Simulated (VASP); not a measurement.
# AlAs (F-43m) in VASP: a series of runs

The runs below take AlAs through G0W0 quasiparticle levels, with PBE.

All numbers are computed with VASP 6.6.1; they aren't measurements. Logs are shortened: lines on timing, memory, paths and dates and some standing lists are left out, and cuts for length are marked.

### Step 1. The crystal as given

It takes space group F-43m (No. 216, cubic). Conventional cell: a = 5.661 Å, b = 5.661 Å, c = 5.661 Å, α = 90.00°, β = 90.00°, γ = 90.00°. As (site symmetry -43m) is surrounded by 4 Al at 2.45 Å. Al (site symmetry -43m) is surrounded by 4 As at 2.45 Å.

### Step 2. G0W0 quasiparticle levels, PBE

File POSCAR:

```
AlAs
1.0
    0.0000000000      2.8304000000      2.8304000000
    2.8304000000      0.0000000000      2.8304000000
    2.8304000000      2.8304000000      0.0000000000
As Al
1 1
Direct
    0.7500000000      0.7500000000      0.7500000000
    0.0000000000      0.0000000000      0.0000000000
```

File INCAR.step1:

```
PREC = Accurate
ENCUT = 450
EDIFF = 1E-8
ISMEAR = 0
SIGMA = 0.01
LREAL = False
LASPH = True
NELM = 60
ALGO = Normal
LWAVE = True
LCHARG = False
GGA = PE
```

File INCAR.step2:

```
PREC = Accurate
ENCUT = 450
EDIFF = 1E-8
ISMEAR = 0
SIGMA = 0.01
LREAL = False
LASPH = True
NELM = 1
ALGO = Exact
LWAVE = True
LCHARG = False
GGA = PE
NBANDS = 276
LOPTICS = True
ISTART = 1
```

File INCAR.step3:

```
PREC = Accurate
ENCUT = 450
EDIFF = 1E-8
ISMEAR = 0
SIGMA = 0.01
LREAL = False
LASPH = True
ALGO = EVGW0
LWAVE = False
LCHARG = False
GGA = PE
NELMGW = 1
NBANDS = 276
ENCUTGW = 50
NOMEGA = 48
PRECFOCK = Fast
ISTART = 1
NBANDSGW = 12
```

File KPOINTS:

```
regular mesh
0
Gamma
  3 3 3
```

Potentials or basis: VASP PAW PBE potentials, release 64 (As_GW, Al_GW).

On the command line:

```console
> cat potpaw_PBE.64/As_GW/POTCAR potpaw_PBE.64/Al_GW/POTCAR > POTCAR
> cp INCAR.step1 INCAR
> mpirun -np 1 vasp_std > vasp.out
> cp INCAR.step2 INCAR
> mpirun -np 1 vasp_std > vasp.out
> cp INCAR.step3 INCAR
> mpirun -np 1 vasp_std > vasp.out
```

OUTCAR:

```text
PREC = Accurate
   ENCUT = 450
   EDIFF = 1E-8
   ISMEAR = 0
   LREAL = False
   LASPH = True
   GGA = PE
   NELMGW = 1
   ENCUTGW = 50
   PRECFOCK = Fast
   ISTART = 1

 Found      4 irreducible k-points:

 Following reciprocal coordinates:
            Coordinates               Weight
  0.000000  0.000000  0.000000      1.000000
  0.333333  0.000000  0.000000      8.000000
  0.333333  0.333333  0.000000      6.000000
 -0.333333  0.333333  0.000000     12.000000
   k-points           NKPTS =      4   k-points in BZ     NKDIM =     27   number of bands    NBANDS=    276
   number of dos      NEDOS =    301   number of ions     NIONS =      2
   total plane-waves  NPLWV =  21952
   dimension x,y,z NGX =    28 NGY =   28 NGZ =   28
   dimension x,y,z NGXF=    56 NGYF=   56 NGZF=   56
   ions per type =               1   1
   NGX,Y,Z   is equivalent  to a cutoff of  11.63, 11.63, 11.63 a.u.
   NGXF,Y,Z  is equivalent  to a cutoff of  23.26, 23.26, 23.26 a.u.
 SYSTEM =  unknown system
   PREC   = accura    normal or accurate (medium, high low for compatibility)
   ISTART =      1    job   : 0-new  1-cont  2-samecut
   ICHARG =      0    charge: 1-file 2-atom 10-const
   ISPIN  =      1    spin polarized calculation?
   LNONCOLLINEAR =      F non collinear calculations
   LSORBIT =      F    spin-orbit coupling
   LASPH  =      T    aspherical Exc in radial PAW
   ENCUT  =  450.0 eV  33.07 Ry    5.75 a.u.   6.92  6.92  6.92*2*pi/ulx,y,z
   NELM   =     60;   NELMIN=  2; NELMDL=  0     # of ELM steps
   EDIFF  = 0.1E-07   stopping-criterion for ELM
   LREAL  =      F    real-space projection
   EDIFFG = 0.1E-06   stopping-criterion for IOM
   NSW    =      0    number of steps for IOM
   IBRION =     -1    ionic relax: 0-MD 1-quasi-New 2-CG
   NFREE  =      0    steps in history (QN), initial steepest desc. (CG)
   ISIF   =      0    stress and relaxation
   ISYM   =      3    0-nonsym 1-usesym 2-fastsym
   POTIM  = 0.5000    time-step for ionic-motion
   TEBEG  =    0.0;   TEEND  =   0.0 temperature during run
   PSTRESS=    0.0 pullay stress
   NELECT =       8.0000    total number of electrons
   NUPDOWN=      -1.0000    fix difference up-down
   EMIN   =  10.00;   EMAX   =-10.00  energy-range for DOS
   EFERMI =   0.00;   METHOD = LEGACY
   ISMEAR =     0;   SIGMA  =   0.01  broadening in eV -4-tet -1-fermi 0-gaus
   EFERMI_NEDOS =   21; number of points for ismear=-14 and -15
   IALGO  =     38    algorithm
   IMIX   =      4    mixing-type and parameters
     AMIX     =   0.40;   BMIX     =  1.00
     AMIX_MAG =   1.60;   BMIX_MAG =  1.00
  volume/ion in A,a.u.               =      22.67       153.02
  Fermi-wavevector in a.u.,A,eV,Ry     =   0.918150  1.735052 11.469706  0.843000
  Thomas-Fermi vector in A             =   2.043199
   LORBIT       =      0    0 simple, 1 ext, 2 COOP (PROOUT), +10 PAW based schemes
   GGA     = PE    functional components
   LHFCALC =     T    Hartree Fock is set to
   PRECFOCK=fast      Normal, Fast or Accurate (Low or Medium for compatibility)
   ENCUT4O =  -1.0   cutoff for four orbital integrals eV
   NKREDX  =     1    reduce k-point grid by
   NKREDY  =     1    reduce k-point grid by
   NKREDZ  =     1    reduce k-point grid by
   AEXX    =    1.0000 exact exchange contribution
   HFSCREEN=    0.0000 screening length (either q_TF or 0.3 A-1)
   HFSCREENC=   0.0000 screening length for correlation (either q_TF or 0.3 A-1)
   ENCUTFOCK=  -1.0 apply spherical cutoff to Coloumb kernel
   IVDW    =     0    specifies the selected vdW correction
   LEPSILON=     F    determine dielectric tensor
   LRPA    =     F    only Hartree local field effects (RPA)
   LRPAFORCE           =     F    calculate RPA forces
   ENCUTGW             =  50.0    cutoff for response function in eV
   ENCUTGWSOFT         =  40.0    soft cutoff for Coulomb kernel in GW response function in eV
   ENCUTLF             =  -1.0    cutoff for local field effects
   NELMGW              =     1    number of iterations in solving QP/BSE equation
   NELMHF              =     1    number of iterations in the inner HF iteration
   NKREDLFX            =     1    NKREDLFY  =   1   NKREDLFZ  =   1
 non-spin polarized calculation
 Gauss-broadening in eV      SIGMA  =   0.01
  energy-cutoff  :      450.00
  volume of cell :       45.35
 maximum number of plane-waves:      1002
  NGX = 16; NGY = 16; NGZ = 16
   NGX = 13   NGY = 13   NGZ = 13
 maximum number of plane-waves:        39
 NGX is ok and might be reduce to    10

 QP shifts <psi_nk| G(iteration)W_0 |psi_nk>: iteration 1
 for sc-GW calculations column KS-energies equals QP-energies in previous step
 and V_xc(KS)=  KS-energies - (<T + V_ion + V_H > + <T+V_H+V_ion>^1  + <V_x>^1)

 k-point   1 :       0.0000    0.0000    0.0000
  band No.  KS-energies  QP-energies   sigma(KS)   V_xc(KS)     V^pw_x(r,r')   Z            occupation Imag(sigma)

      1      -8.3334      -8.6566     -11.3288     -10.8834     -17.8582       0.7259       2.0000       1.2729
      2       3.5353       3.2853     -11.6187     -11.2964     -13.6192       0.7757       2.0000       0.0818
      3       3.5353       3.2853     -11.6187     -11.2964     -13.6192       0.7757       2.0000       0.0818
      4       3.5353       3.2853     -11.6187     -11.2964     -13.6192       0.7757       2.0000       0.0818
      5       5.5669       6.1208      -9.2017      -9.9194      -5.1830       0.7718       0.0000      -0.0862
      6       7.7457       8.0256      -8.7597      -9.1275      -4.4303       0.7607       0.0000      -0.1143
      7       7.7457       8.0256      -8.7597      -9.1275      -4.4303       0.7607       0.0000      -0.1143
      8       7.7457       8.0256      -8.7597      -9.1275      -4.4303       0.7607       0.0000      -0.1143
      9      12.3652      12.2589      -7.5749      -7.4384      -2.1530       0.7792       0.0000      -0.3636
     10      12.4762      12.7425      -8.7198      -9.0745      -3.6484       0.7506       0.0000      -0.2110
     11      12.4762      12.7425      -8.7198      -9.0745      -3.6484       0.7506       0.0000      -0.2110
     12      14.9039      14.7938      -7.7105      -7.5650      -1.9594       0.7565       0.0000      -0.5453

 k-point   2 :       0.3333    0.0000    0.0000
  band No.  KS-energies  QP-energies   sigma(KS)   V_xc(KS)     V^pw_x(r,r')   Z            occupation Imag(sigma)

      1      -7.3745      -7.5630     -11.5016     -11.2376     -17.7919       0.7139       2.0000       1.0606
      2      -0.9944      -1.4571     -10.5966      -9.9704     -13.6264       0.7388       2.0000       0.2055
      3       2.8608       2.5577     -11.4253     -11.0329     -13.5167       0.7724       2.0000       0.0842
      4       2.8608       2.5577     -11.4253     -11.0329     -13.5167       0.7724       2.0000       0.0842
      5       5.8524       6.2011      -8.7973      -9.2496      -4.7830       0.7710       0.0000      -0.0853
      6       8.3245       8.5643      -8.6043      -8.9185      -4.1428       0.7634       0.0000      -0.1280
      7       8.3245       8.5643      -8.6043      -8.9185      -4.1428       0.7634       0.0000      -0.1280
      8      11.0142      11.1817      -8.7218      -8.9467      -3.6930       0.7450       0.0000      -0.2408
      9      12.5134      12.6909      -8.6295      -8.8664      -3.4158       0.7492       0.0000      -0.2834
     10      12.5134      12.6909      -8.6295      -8.8664      -3.4158       0.7492       0.0000      -0.2834
     11      12.8667      12.8556      -7.9154      -7.9010      -2.5536       0.7762       0.0000      -0.3553
     12      17.4350      17.6054      -8.5540      -8.7841      -2.4028       0.7401       0.0000      -0.6734

 k-point   3 :       0.3333    0.3333    0.0000
  band No.  KS-energies  QP-energies   sigma(KS)   V_xc(KS)     V^pw_x(r,r')   Z            occupation Imag(sigma)

      1      -7.0303      -7.1922     -11.5959     -11.3654     -17.7612       0.7023       2.0000       0.9706
      2      -0.7874      -1.1811     -10.8584     -10.3265     -13.8609       0.7401       2.0000       0.1939
      3       1.7176       1.3161     -11.0525     -10.5224     -13.3550       0.7575       2.0000       0.0988
      4       1.7176       1.3161     -11.0525     -10.5224     -13.3550       0.7575       2.0000       0.0988
      5       5.4596       5.5289      -8.0721      -8.1614      -4.0975       0.7759       0.0000      -0.0833
      6       6.4823       6.6332      -8.3333      -8.5278      -4.2607       0.7758       0.0000      -0.0918
      7      11.6514      12.0057      -9.3115      -9.7903      -4.1102       0.7400       0.0000      -0.2625
      8      11.6514      12.0057      -9.3115      -9.7903      -4.1102       0.7400       0.0000      -0.2625
      9      12.5423      12.9900      -9.3953      -9.9869      -4.2387       0.7567       0.0000      -0.2936
     10      14.4171      14.6444      -8.8059      -9.1078      -3.2591       0.7530       0.0000      -0.4036
     11      17.1579      17.2723      -8.3613      -8.5136      -2.2750       0.7507       0.0000      -0.6559
     12      17.7947      17.9254      -8.7543      -8.9271      -2.5870       0.7563       0.0000      -0.7917

 k-point   4 :      -0.3333    0.3333    0.0000
  band No.  KS-energies  QP-energies   sigma(KS)   V_xc(KS)     V^pw_x(r,r')   Z            occupation Imag(sigma)

      1      -6.4706      -6.5701     -11.8828     -11.7393     -17.8755       0.6934       2.0000       0.8611
      2      -1.5716      -2.0441     -10.6196      -9.9714     -13.9439       0.7289       2.0000       0.2365
      3      -0.0238      -0.5363     -10.3406      -9.6572     -12.8616       0.7500       2.0000       0.1486
      4       1.9772       1.6008     -11.1429     -10.6484     -13.3800       0.7612       2.0000       0.0941
      5       6.0685       6.1871      -8.1912      -8.3442      -4.1210       0.7751       0.0000      -0.0897
      6       9.8457      10.1233      -9.0768      -9.4414      -4.5482       0.7613       0.0000      -0.1650
      7      10.7797      11.0702      -8.9249      -9.3165      -3.8466       0.7418       0.0000      -0.2302
      8      11.0998      11.4444      -9.0929      -9.5560      -3.9734       0.7441       0.0000      -0.2419
      9      11.4261      11.6933      -8.9103      -9.2668      -3.8191       0.7494       0.0000      -0.2402
     10      12.3725      12.5508      -8.6278      -8.8635      -3.5306       0.7568       0.0000      -0.2678
     11      17.8105      17.7954      -8.0400      -8.0199      -2.0343       0.7524       0.0000      -0.6904
     12      18.2421      18.2151      -8.1845      -8.1484      -2.0993       0.7490       0.0000      -0.7594
```

Wall time 20 s (1 thread of Intel Xeon 6975P-C (Granite Rapids), shared host); peak memory 0.29 GiB.

These settings aren't checked as converged: the numbers below hold their error.

What came out:

```
Band gap on the k mesh, mean-field level : 1.92 eV, indirect (least direct gap 2.03 eV)
Quasiparticle gap                        : 2.24 eV
Least direct quasiparticle gap           : 2.84 eV
```

Caveat: the k mesh is coarse (spacing up to 0.64 Å⁻¹), so the values aren't converged; bands, screening cutoff and mesh are small and nothing is extrapolated, so the quasiparticle values aren't converged; an odd mesh through Γ misses points on the zone boundary, where band edges often lie.

(Continued in part 2 of 2.)
